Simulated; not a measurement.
# MoSe2: a trial structure relaxed, part 3 of 4

Where does MoSe2 go from the start given, structure listed in a database for this formula (R3m, No. 160)?

DFT PBE, scalar-relativistic, plane waves, PAW. Earlier steps stand in the parts before.

## 4. Changing settings: symmetry.detect false, lower_state_search off

input.yaml

```yaml
crystal:
  lattice:
    - [1.6600684646, 0.9584409749, 6.859786385]
    - [-1.6600684646, 0.9584409749, 6.859786385]
    - [0.0, -1.9168819498, 6.859786385]
  atoms:
    - { symbol: Mo, position: [0.66675996, 0.66675996, 0.66675996] }
    - { symbol: Se, position: [0.41384459, 0.41384459, 0.41384459] }
    - { symbol: Se, position: [0.25306245, 0.25306245, 0.25306245] }
  symmetry: { detect: false }
basis:
  ecutwfc: 420
kpoints:
  mp_grid: { grid: [12, 12, 12] }
hamiltonian:
  xc: pbe
scf:
  occupations: { method: gaussian, width: 0.02 }
  lower_state_search: "off"
output:
  forces: true
  eigenvalues: true
  stress: true
relax:
  adjacent_minimum: "off"
  f_tol: 0.01
  max_steps: 80
  cell: { stress_tol: 0.05 }
```

Command:

```sh
$ dft run input.yaml --threads 4 --pin off --max-ram 8192MiB --backend cpu --events-out ev --progress --plain --runs-dir out
```

The log of the run:

```text
Warning: RAYON_NUM_THREADS=4 ignored (pool sized by the plan → 4); use --threads N
basis.fft_grid_basis auto: the FFT boxes are laid along the combinations [[1, 0, -1], [0, 1, -1], [0, 0, 1]] of the cell's own vectors, 3.320, 3.320 and 7.123 Å long. The dense box has 24×24×48 points. Along the cell's own vectors, as sized, it would have 48×48×48, 4.00 times as many. Of the 6 symmetry operations that the crystal satisfies within crystal.symmetry.tolerance (time reversal apart; of a slab, those that keep its plane) the dense box along the cell's own vectors carries 6, and the one as laid loses 4 of those. basis.fft_grid_basis: typed keeps the cell's own vectors: state it where this run's energies or levels are differenced outside the engine with another run's, or held beside a run that keeps those vectors.
the start keeps a symmetry that the run doesn't impose, so 3 atoms are moved at random by 1.00e-2 Å, to let the relaxation leave a saddle point. relax.escape_saddle: false keeps them in place
Engine: dft, x86_64-unknown-linux-gnu
Pseudopotentials: kind: paw
Pseudopotential: Mo, paw, valence charge 14, recommended cutoff 420 eV (normal), Mo.paw
Pseudopotential: Se, paw, valence charge 16, recommended cutoff 420 eV (normal), Se.paw
Functional definition: PBE
  parameter kappa = 0.804
  parameter beta = 0.06672455060314922
  exchange = pbe_x(kappa = kappa, mu = beta*pi^2/3)
  correlation = pbe_c(beta = beta)
Crystal: 3 atoms, lattice volume = 65.487 Å³
Basis set: ecut = 420 eV, 1289 PW (Γ), FFT grids on a1−a3, a2−a3, a3, exchange–correlation on 48×48×96 points (8 copies of the dense FFT grid, shifted against one another)
Bands: 28, of which v1, the nominal top of the filled ones, is band 23 counted from 1 (22 counted from 0)
Symmetry: 1 space group operations
k-points: 868 of 1728 (time reversal used)
Non-local potential: Mo, projectors of the file, l = 0: 3, l = 1: 2, l = 2: 2, l = 3: 1
Non-local potential: Se, projectors of the file, l = 0: 2, l = 1: 2, l = 2: 3, l = 3: 1
PAW form: soft (Blöchl's): semilocal exchange-correlation on the pseudo side does not see the compensation charge
PAW one-centre angular grid: Mo, 590 points (default); XC on 64 Gauss nodes
PAW one-centre angular grid: Se, 590 points (default); XC on 64 Gauss nodes
Initial density: superposition of atomic densities (neutral atoms: chi_scale 0, normalization atom), corrected by the library's trained network
Initial wavefunctions: pseudopotential atomic-orbital guess
Functional: x = pbe(κ = 0.804, μ = 0.2195149727645171), c = pbe(β = 0.06672455060314922)
SCF iter   1: F=—  HF=-15896.208419 eV  |F-HF|=—  |Δ(HF+E_count)|=         —  Δρ=4.60e-3  dr2=3.73e-3  ethr=1.77e-3  ⟨swp⟩=6.5  Hψ=98966  notcnv=0
preconditioner: auto → Resta (q_TF=auto, 2.572 Å⁻¹)  ε∞=6.3  [insulator: Δε(μ)=1.120 eV  Ē_g=8.485 eV  σ=0.020 eV  W_gap=1.00  n_scr=22 (ndim 8)  ℏωp=19.5 eV  f_vac=0.126  D(μ)=0.00/eV (n_scr^D=0)  ε∞_Penn≈6.3]
SCF iter   2: F=—  HF=-15896.213369 eV  |F-HF|=—  |Δ(HF+E_count)|=   4.95e-3  Δρ=2.66e-3  dr2=1.37e-3  ethr=8.11e-6  ⟨swp⟩=2.0  Hψ=42961  notcnv=0  defer=868
SCF iter   3: F=—  HF=-15896.215571 eV  |F-HF|=—  |Δ(HF+E_count)|=   2.20e-3  Δρ=2.75e-4  dr2=1.01e-4  ethr=2.97e-6  ⟨swp⟩=2.0  Hψ=34720  notcnv=0  defer=868
SCF iter   4: F=—  HF=-15896.215565 eV  |F-HF|=—  |Δ(HF+E_count)|=   5.31e-6  Δρ=1.46e-4  dr2=2.41e-5  ethr=2.20e-7  ⟨swp⟩=2.5  Hψ=41584  notcnv=0  defer=868
SCF iter   5: F=—  HF=-15896.215591 eV  |F-HF|=—  |Δ(HF+E_count)|=   2.56e-5  Δρ=6.72e-5  dr2=4.95e-6  ethr=5.24e-8  ⟨swp⟩=2.0  Hψ=27669  notcnv=0  defer=868
SCF iter   6: F=—  HF=-15896.215594 eV  |F-HF|=—  |Δ(HF+E_count)|=   3.39e-6  Δρ=2.45e-5  dr2=1.33e-6  ethr=1.08e-8  ⟨swp⟩=2.0  Hψ=35046  notcnv=0  defer=868
SCF iter   7: F=—  HF=-15896.215594 eV  |F-HF|=—  |Δ(HF+E_count)|=   1.68e-7  Δρ=1.21e-5  dr2=2.37e-7  ethr=2.89e-9  ⟨swp⟩=2.0  Hψ=40454  notcnv=0  defer=868
SCF iter   8: F=-15896.215594 eV  HF=-15896.215594 eV  |F-HF|=1.76e-10  |Δ(HF+E_count)|=   1.05e-7  Δρ=3.02e-6  dr2=7.79e-9  ethr=2.17e-10  ⟨swp⟩=9.0  Hψ=101528  notcnv=0
SCF 1 converged in 8 iterations: F = -15896.215594 eV  dr2 = 7.79e-9
relax step   1: F+E_penalty+E_count = -15896.21559446 eV  Δ(F+E_penalty+E_count) = +0.000e0 eV  max|allowed force component| = 3.192e-1 eV/Å  Δτ_max = 0.0000 Å  P = +1.370 GPa  Ω = 65.487 Å³  (8 SCF iters, dr2 threshold 1.00e-7 eV, accepted)
Crystal: 3 atoms, lattice volume = 66.562 Å³
Basis set: ecut = 420 eV, 1343 PW (Γ), FFT grids on a1−a3, a2−a3, a3, exchange–correlation on 48×48×96 points (8 copies of the dense FFT grid, shifted against one another)
Initial density: handed on by an earlier stage of this run
Initial wavefunctions: those handed on with the density
iter 1 solved again at ethr=5.77e-6 eV; its pass at ethr=3.10e-3 eV (dr2=2.66e-3 eV) is discarded
SCF iter   1: F=—  HF=-15896.220255 eV  |F-HF|=—  |Δ(HF+E_count)|=         —  Δρ=1.97e-3  dr2=2.43e-3  ethr=5.77e-6  ⟨swp⟩=2.0  Hψ=138841  notcnv=0
preconditioner: auto → Resta (q_TF=auto, 2.565 Å⁻¹)  ε∞=6.3  [insulator: Δε(μ)=1.172 eV  Ē_g=8.382 eV  σ=0.020 eV  W_gap=1.00  n_scr=22 (ndim 8)  ℏωp=19.3 eV  f_vac=0.136  D(μ)=0.00/eV (n_scr^D=0)  ε∞_Penn≈6.3]
SCF iter   2: F=—  HF=-15896.220031 eV  |F-HF|=—  |Δ(HF+E_count)|=   2.24e-4  Δρ=1.12e-3  dr2=5.90e-4  ethr=5.29e-6  ⟨swp⟩=1.9  Hψ=26732  notcnv=0
SCF iter   3: F=—  HF=-15896.220028 eV  |F-HF|=—  |Δ(HF+E_count)|=   2.70e-6  Δρ=5.40e-4  dr2=3.00e-4  ethr=1.28e-6  ⟨swp⟩=2.4  Hψ=30679  notcnv=0
SCF iter   4: F=—  HF=-15896.220011 eV  |F-HF|=—  |Δ(HF+E_count)|=   1.72e-5  Δρ=1.33e-4  dr2=1.64e-5  ethr=6.53e-7  ⟨swp⟩=2.1  Hψ=26756  notcnv=0
SCF iter   5: F=—  HF=-15896.220043 eV  |F-HF|=—  |Δ(HF+E_count)|=   3.19e-5  Δρ=5.20e-5  dr2=2.74e-6  ethr=3.57e-8  ⟨swp⟩=2.0  Hψ=43399  notcnv=0
SCF iter   6: F=—  HF=-15896.220045 eV  |F-HF|=—  |Δ(HF+E_count)|=   1.96e-6  Δρ=1.88e-5  dr2=4.86e-7  ethr=5.95e-9  ⟨swp⟩=2.0  Hψ=42153  notcnv=0
SCF iter   7: F=-15896.220045 eV  HF=-15896.220045 eV  |F-HF|=4.93e-8  |Δ(HF+E_count)|=   6.21e-7  Δρ=6.18e-6  dr2=6.10e-8  ethr=6.52e-10  ⟨swp⟩=5.3  Hψ=104465  notcnv=0
SCF 2 converged in 7 iterations: F = -15896.220045 eV  dr2 = 6.10e-8
relax step   2: F+E_penalty+E_count = -15896.22004525 eV  Δ(F+E_penalty+E_count) = -4.451e-3 eV  max|allowed force component| = 2.879e-1 eV/Å  Δτ_max = 0.0236 Å  P = -0.668 GPa  Ω = 66.562 Å³  energy of the carried Pulay correction = -1.334e-4 eV  (7 SCF iters, dr2 threshold 3.00e-7 eV, accepted)
Crystal: 3 atoms, lattice volume = 67.430 Å³
Basis set: ecut = 420 eV, 1349 PW (Γ), FFT grids on a1−a3, a2−a3, a3, exchange–correlation on 48×48×96 points (8 copies of the dense FFT grid, shifted against one another)
iter 1 solved again at ethr=8.77e-6 eV; its pass at ethr=3.10e-3 eV (dr2=4.04e-3 eV) is discarded
SCF iter   1: F=—  HF=-15896.227561 eV  |F-HF|=—  |Δ(HF+E_count)|=         —  Δρ=2.14e-3  dr2=3.77e-3  ethr=8.77e-6  ⟨swp⟩=2.0  Hψ=129704  notcnv=0
preconditioner: auto → Resta (q_TF=auto, 2.560 Å⁻¹)  ε∞=6.2  [insulator: Δε(μ)=1.219 eV  Ē_g=8.394 eV  σ=0.020 eV  W_gap=1.00  n_scr=22 (ndim 8)  ℏωp=19.2 eV  f_vac=0.150  D(μ)=0.00/eV (n_scr^D=0)  ε∞_Penn≈6.2]
SCF iter   2: F=—  HF=-15896.226776 eV  |F-HF|=—  |Δ(HF+E_count)|=   7.85e-4  Δρ=1.14e-3  dr2=1.01e-3  ethr=8.19e-6  ⟨swp⟩=2.0  Hψ=31399  notcnv=0
SCF iter   3: F=—  HF=-15896.226601 eV  |F-HF|=—  |Δ(HF+E_count)|=   1.75e-4  Δρ=3.17e-4  dr2=1.52e-4  ethr=2.19e-6  ⟨swp⟩=3.0  Hψ=47602  notcnv=0
SCF iter   4: F=—  HF=-15896.226627 eV  |F-HF|=—  |Δ(HF+E_count)|=   2.61e-5  Δρ=2.08e-4  dr2=5.76e-5  ethr=3.31e-7  ⟨swp⟩=2.3  Hψ=32647  notcnv=0
SCF iter   5: F=—  HF=-15896.226627 eV  |F-HF|=—  |Δ(HF+E_count)|=   2.30e-7  Δρ=7.33e-5  dr2=7.91e-6  ethr=1.25e-7  ⟨swp⟩=2.0  Hψ=25932  notcnv=0
SCF iter   6: F=—  HF=-15896.226628 eV  |F-HF|=—  |Δ(HF+E_count)|=   9.61e-7  Δρ=2.70e-5  dr2=1.26e-6  ethr=1.72e-8  ⟨swp⟩=2.0  Hψ=43388  notcnv=0
SCF iter   7: F=-15896.226630 eV  HF=-15896.226629 eV  |F-HF|=1.40e-7  |Δ(HF+E_count)|=   9.15e-7  Δρ=8.39e-6  dr2=1.10e-7  ethr=6.52e-10  ⟨swp⟩=6.4  Hψ=110869  notcnv=0
SCF 3 converged in 7 iterations: F = -15896.226630 eV  dr2 = 1.10e-7
relax step   3: F+E_penalty+E_count = -15896.22662951 eV  Δ(F+E_penalty+E_count) = -6.584e-3 eV  max|allowed force component| = 3.739e-2 eV/Å  Δτ_max = 0.0291 Å  P = -0.171 GPa  Ω = 67.430 Å³  energy of the carried Pulay correction = -2.394e-4 eV  (7 SCF iters, dr2 threshold 3.00e-7 eV, accepted)
[... 12 lines left out ...]
relax step   4: F+E_penalty+E_count = -15896.22835968 eV  Δ(F+E_penalty+E_count) = -1.730e-3 eV  max|allowed force component| = 1.776e-2 eV/Å  Δτ_max = 0.0191 Å  P = -0.034 GPa  Ω = 68.109 Å³  energy of the carried Pulay correction = -3.214e-4 eV  (7 SCF iters, dr2 threshold 3.00e-7 eV, accepted)
[... 13 lines left out ...]
relax step   5: F+E_penalty+E_count = -15896.23076209 eV  Δ(F+E_penalty+E_count) = -2.402e-3 eV  max|allowed force component| = 5.263e-2 eV/Å  Δτ_max = 0.0521 Å  P = +0.251 GPa  Ω = 70.121 Å³  energy of the carried Pulay correction = -5.596e-4 eV  (8 SCF iters, dr2 threshold 2.65e-7 eV, accepted)
[... 12 lines left out ...]
relax step   6: F+E_penalty+E_count = -15896.23117632 eV  Δ(F+E_penalty+E_count) = -4.142e-4 eV  max|allowed force component| = 1.835e-3 eV/Å  Δτ_max = 0.0155 Å  P = +0.003 GPa  Ω = 70.962 Å³  energy of the carried Pulay correction = -6.570e-4 eV  (7 SCF iters, dr2 threshold 3.00e-7 eV, accepted)
[... 15 lines left out ...]
relax step   7: F+E_penalty+E_count = -15896.23120073 eV  Δ(F+E_penalty+E_count) = -2.441e-5 eV  max|allowed force component| = 8.150e-3 eV/Å  Δτ_max = 0.0148 Å  P = +0.029 GPa  Ω = 71.621 Å³  energy of the carried Pulay correction = -7.326e-4 eV  (10 SCF iters, accepted)
[... 10 lines left out ...]
relax step   8: F+E_penalty+E_count = -15896.23119827 eV  Δ(F+E_penalty+E_count) = +2.460e-6 eV  max|allowed force component| = 4.478e-3 eV/Å  Δτ_max = 0.0005 Å  P = -0.018 GPa  Ω = 71.670 Å³  energy of the carried Pulay correction = -7.382e-4 eV  (6 SCF iters, dr2 threshold 8.74e-9 eV, accepted)
Basis set: ecut = 420 eV, 1393 PW (Γ), FFT grids on a1−a3, a2−a3, a3, exchange–correlation on 48×48×108 points (8 copies of the dense FFT grid, shifted against one another)
Initial wavefunctions: pseudopotential atomic-orbital guess (no wavefunctions were taken with the density)
iter 1 solved again at ethr=1.30e-7 eV; its pass at ethr=3.10e-3 eV (dr2=5.97e-5 eV) is discarded
SCF iter   1: F=—  HF=-15896.220327 eV  |F-HF|=—  |Δ(HF+E_count)|=         —  Δρ=9.84e-4  dr2=1.90e-5  ethr=1.30e-7  ⟨swp⟩=4.0  Hψ=168313  notcnv=0
preconditioner: auto → Resta (q_TF=auto, 2.534 Å⁻¹)  ε∞=5.9  [insulator: Δε(μ)=1.436 eV  Ē_g=8.378 eV  σ=0.020 eV  W_gap=1.00  n_scr=24 (ndim 8)  ℏωp=18.6 eV  f_vac=0.199  D(μ)=0.00/eV (n_scr^D=0)  ε∞_Penn≈5.9]
SCF iter   2: F=—  HF=-15896.228495 eV  |F-HF|=—  |Δ(HF+E_count)|=   8.17e-3  Δρ=4.99e-4  dr2=5.27e-6  ethr=4.14e-8  ⟨swp⟩=3.0  Hψ=41337  notcnv=0
SCF iter   3: F=—  HF=-15896.232014 eV  |F-HF|=—  |Δ(HF+E_count)|=   3.52e-3  Δρ=1.14e-4  dr2=2.54e-6  ethr=1.14e-8  ⟨swp⟩=2.3  Hψ=36766  notcnv=0
SCF iter   4: F=—  HF=-15896.232208 eV  |F-HF|=—  |Δ(HF+E_count)|=   1.94e-4  Δρ=1.26e-5  dr2=9.06e-8  ethr=5.53e-9  ⟨swp⟩=2.0  Hψ=30431  notcnv=0
SCF iter   5: F=—  HF=-15896.232210 eV  |F-HF|=—  |Δ(HF+E_count)|=   1.93e-6  Δρ=3.06e-6  dr2=1.18e-8  ethr=1.97e-10  ⟨swp⟩=2.0  Hψ=30227  notcnv=0
SCF iter   6: F=—  HF=-15896.232210 eV  |F-HF|=—  |Δ(HF+E_count)|=   4.72e-8  Δρ=6.09e-7  dr2=7.21e-10  ethr=2.56e-11  ⟨swp⟩=2.1  Hψ=32167  notcnv=0
SCF iter   7: F=—  HF=-15896.232210 eV  |F-HF|=—  |Δ(HF+E_count)|=  1.15e-10  Δρ=2.70e-7  dr2=1.05e-10  ethr=1.57e-12  ⟨swp⟩=2.0  Hψ=43393  notcnv=0
SCF iter   8: F=-15896.232210 eV  HF=-15896.232210 eV  |F-HF|=2.00e-11  |Δ(HF+E_count)|=  1.78e-10  Δρ=1.17e-7  dr2=1.66e-11  ethr=1.00e-12  ⟨swp⟩=7.0  Hψ=117044  notcnv=0
SCF 9 converged in 8 iterations: F = -15896.232210 eV  dr2 = 1.66e-11
relax step   9: F+E_penalty+E_count = -15896.23221013 eV  Δ(F+E_penalty+E_count) = -1.012e-3 eV  max|allowed force component| = 4.786e-3 eV/Å  Δτ_max = 0.0000 Å  P = -0.007 GPa  Ω = 71.670 Å³  stress off target by 1.67e-2 GPa  SCF on the basis re-selected at this cell (its energy is not comparable with the rows above)  (8 SCF iters)
basis re-selected at this cell: Δ(F+E_penalty+E_count) = -1.012e-3 eV, ΔP = +0.011 GPa vs the last step (what re-selecting the basis moved, of the pressure what is left beyond the Pulay correction that the steps carried, after the strain that the cell walked since its last selection, with what the two solves' SCF thresholds leave and, on support functions, any second-order correction that the steps lacked; it is no measure of the basis error at this ecutwfc). The dense FFT grid was sized anew with the basis: this SCF ran on 24×24×54 points, the steps before it on 24×24×48, so part of this shift can come from that change (see relax.cell in the input reference). This SCF's stress stands 1.67e-2 GPa from its target on what of the cell is left free (relax.cell.stress_tol is 5.00e-2 GPa) and its largest allowed force component is 4.79e-3 eV/Å (relax.f_tol is 1.00e-2 eV/Å): within both
WARN: the relaxation ended near the 6 symmetry operations of its rattled start. A stable structure does so, and so can a saddle point along a move or strain that wasn't checked. `relax.random_displacement` or `relax.escape_saddle: true` tries the moves, and a distorted `crystal.lattice` a strain
SCF converged after 8 iterations
Free energy (F): -15896.232210 eV
Harris-Foulkes:  -15896.232210 eV  (|F-HF|=2.00e-11)
Internal energy: -15896.232210 eV  (E = F + TS)
E sigma→0 (E₀):  -15896.232210 eV
Fermi energy:    10.074860 eV
--- Per-component energies (eV) ---
  E_band       = -936.446000
  E_kinetic    = 678.031736
  E_local      = -7641.341893  (includes V_loc(G=0)·N_el)
  E_nonlocal   = -1047.935474
  E_hartree    = 3603.571220
  E_xc         = -392.189687
  E_vxc        = -425.755914  (∫ρ·V_xc dr)
  E_paw        = -7024.180313  (= ΣΔE_a)
  E_vpaw       = 293.414264  (= ΣTr[D̂ρ^β])
  E_aug_tail   = -0.001122  (compensation charges beyond the density's cutoff)
  E_ewald      = -4072.186677
  E_smearing   = -0.000000  (= −TS)
  E_closure    = -0.000000  (closes the sum)
  Σ components = -15896.232210   (vs F -15896.232210, Δ=0.00e0)
--- Forces (eV/Å), atoms counted from 1 ---
  atom   1  Mo    -0.00005971     0.00054644    -0.00003907
  atom   2  Se    -0.00007219    -0.00030851    -0.00474735
  atom   3  Se     0.00013190    -0.00023793     0.00478630
  max |Σ_I F_I| component: 1.20e-7 eV/Å
--- Stress (GPa, compression-positive) ---
       -0.008454      -0.000482      -0.000955
       -0.000482      -0.016666      -0.000166
       -0.000955      -0.000166       0.004122
  P = ⅓ Tr σ = -0.0070 GPa (-0.070 kbar)
--- Band table (eV; the first three rows and the last of 868) ---
  k-point 0: bands = ["-51.4882", "-38.0185", "-38.0185", "-38.0182", "-38.0182", "-37.9780", "-37.9780", "-37.9771", "-37.9771", "-37.9623", "-37.9602", "-25.6270", "-25.4645", "-25.4644", "-4.8230", "-3.7820", "3.8446", "7.2252", "7.2259", "8.0063", "8.1958", "8.1966", "8.8810", "12.1670", "12.1672", "12.4183", "12.4191", "14.4162"]
  k-point 1: bands = ["-51.4868", "-38.0185", "-38.0183", "-38.0182", "-38.0180", "-37.9781", "-37.9780", "-37.9772", "-37.9771", "-37.9622", "-37.9601", "-25.6235", "-25.4808", "-25.4681", "-4.7307", "-3.7328", "3.9611", "6.9828", "7.3190", "7.4942", "8.0433", "8.5296", "8.8862", "11.9338", "11.9483", "12.2784", "12.3091", "14.8836"]
  k-point 2: bands = ["-51.4830", "-38.0184", "-38.0183", "-38.0175", "-38.0173", "-37.9782", "-37.9781", "-37.9776", "-37.9772", "-37.9619", "-37.9597", "-25.6138", "-25.5251", "-25.4782", "-4.4667", "-3.5923", "4.2745", "6.3830", "6.8330", "7.5796", "7.6785", "8.5274", "8.8129", "11.2675", "11.7697", "11.9479", "12.6237", "15.5062"]
  k-point 867: bands = ["-51.4882", "-38.0185", "-38.0185", "-38.0182", "-38.0182", "-37.9780", "-37.9780", "-37.9771", "-37.9771", "-37.9623", "-37.9602", "-25.6270", "-25.4645", "-25.4644", "-4.7871", "-3.8393", "4.1263", "7.1095", "7.2235", "7.2242", "8.1988", "8.1996", "9.3557", "12.1825", "12.1827", "12.3986", "12.3994", "15.2557"]
--- Relaxed structure (8 steps of the walk, 8 accepted, 1 SCFs on fresh bases) ---
  F+E_penalty+E_count = -15896.23221013 eV   max|allowed force component| = 4.786e-3 eV/Å   (the final SCF, on the basis selected at the relaxed cell)
  cell:  # Å, volume = 71.6701 Å³
    - [1.6612860206127156, 0.9583387869674278, 7.504061034865151]
    - [-1.6595131332428226, 0.9583244465633705, 7.503633999704171]
    - [0.0008740245307326781, -1.917797772414528, 7.504006033671725]
  atoms:
    - { symbol: Mo, position: [0.6671388700451885, 0.6674484150247968, 0.6660334285034323] }
    - { symbol: Se, position: [0.4078584680526101, 0.40841074924583676, 0.4067479052694158] }
    - { symbol: Se, position: [0.2597655528988228, 0.25984054762241043, 0.25860423565655655] }
```

Run time: 5.3 min. Hardware: 4 threads of AMD EPYC 7R43 (Zen 3), shared host; peak memory 1.6 GiB.

```tsv
run	ending	energy change	pressure (GPa)	gap (eV)	force (eV/Å)	cycles	time
step 3	converged	0	0.0	1.44	0.00	-	87 s
variant	converged	0.0 meV/atom	0.0	1.44	0.00	-	5.3 min
```

Changing the use of symmetry and search for lower states hardly moves the energy: 0.0 meV/atom. Cost: 5.3 min against 87 s.

(Continued in part 4 of 4.)
